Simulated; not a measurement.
**RbAlO2 single point**

input.yaml

```yaml
crystal:
  lattice:
    - [0.0, 3.940108, 3.940108]
    - [3.940108, 0.0, 3.940108]
    - [3.940108, 3.940108, 0.0]
  atoms:
    - { symbol: O, position: [0.125, 0.125, 0.125] }
    - { symbol: O, position: [0.625, 0.125, 0.125] }
    - { symbol: O, position: [0.125, 0.125, 0.625] }
    - { symbol: O, position: [0.125, 0.625, 0.125] }
    - { symbol: Al, position: [0.0, 0.0, 0.0] }
    - { symbol: Al, position: [0.25, 0.25, 0.25] }
    - { symbol: Rb, position: [0.5, 0.5, 0.5] }
    - { symbol: Rb, position: [0.75, 0.75, 0.75] }
  symmetry: { tolerance: 0.0003 }
kpoints:
  mp_grid: { grid: [6, 6, 6], shift: [0, 0, 0] }
  band_path:
    path:
      - [0.375, 0.375, 0.75]
      - [0.0, 0.0, 0.0]
      - [0.5, 0.5, 0.5]
      - [0.5, 0.25, 0.75]
      - [0.5, 0.0, 0.5]
    npoints: 13
magnetization:
  spin_polarized: false
scf:
  occupations: { method: fermi_dirac }
  lower_state_search: "off"
  max_iter: 200
hamiltonian:
  pseudopotentials: { kind: paw }
  xc: pbe
basis:
  ecutwfc: 420
  fft_grid_basis: typed
output:
  forces: true
  stress: true
  eigenvalues: true
  bader: true
  populations: true
  elf: true
  write_potential: true
  volumetric_format: npy
  dos:
    e_range: [-12, 8]
    de: 0.05
    projected: { site_lists: { Al: [Al], O: [O], Rb: [Rb] } }
checkpoint:
  read: saved_state
```

The run starts from an earlier solution of this cell. 

Output (shortened):

```
SCF iter   1: F=—  Δρ=3.98e-4  dr2=5.94e-5
SCF iter   2: F=—  Δρ=1.96e-4  dr2=1.45e-5
SCF iter   3: F=—  Δρ=5.83e-5  dr2=3.12e-6
SCF iter   4: F=—  Δρ=1.58e-5  dr2=2.39e-7
SCF iter   5: F=-9889.1999 eV  Δρ=2.66e-6  dr2=4.09e-9
Free energy (F): -9889.1999 eV
Harris-Foulkes:  -9889.1999 eV  (|F-HF|=2.17e-8)
Internal energy: -9889.1999 eV  (E = F + TS)
E sigma→0 (E₀):  -9889.1999 eV
Fermi energy:    7.7715 eV
--- Per-component energies (eV) ---
  E_band       = -139.6807
  E_kinetic    = 1156.1684
  E_local      = -2499.9145  (includes V_loc(G=0)·N_el)
  E_nonlocal   = 560.2353
  E_hartree    = 795.6508
  E_xc         = -644.2294
  E_vxc        = -719.2103  (∫ρ·V_xc dr)
  E_paw        = -6807.0705  (= ΣΔE_a)
  E_vpaw       = -228.2728  (= ΣTr[D̂ρ^β])
  E_aug_tail   = 0.0100  (compensation charges beyond the density's cutoff)
  E_ewald      = -2450.0500
  E_smearing   =  0.0000  (= −TS)
--- Stress (GPa, compression-positive) ---
        9.4833       0.0000       0.0000
        0.0000       9.4833       0.0000
        0.0000       0.0000       9.4833
  P = ⅓ Tr σ = 9.4833 GPa (94.833 kbar)
```

Origin: a database entry at a rescaled volume.

Timing: the run behind this (8 atoms in its input) took 58 s of wall time on one thread (processor not recorded). The program was a development build.
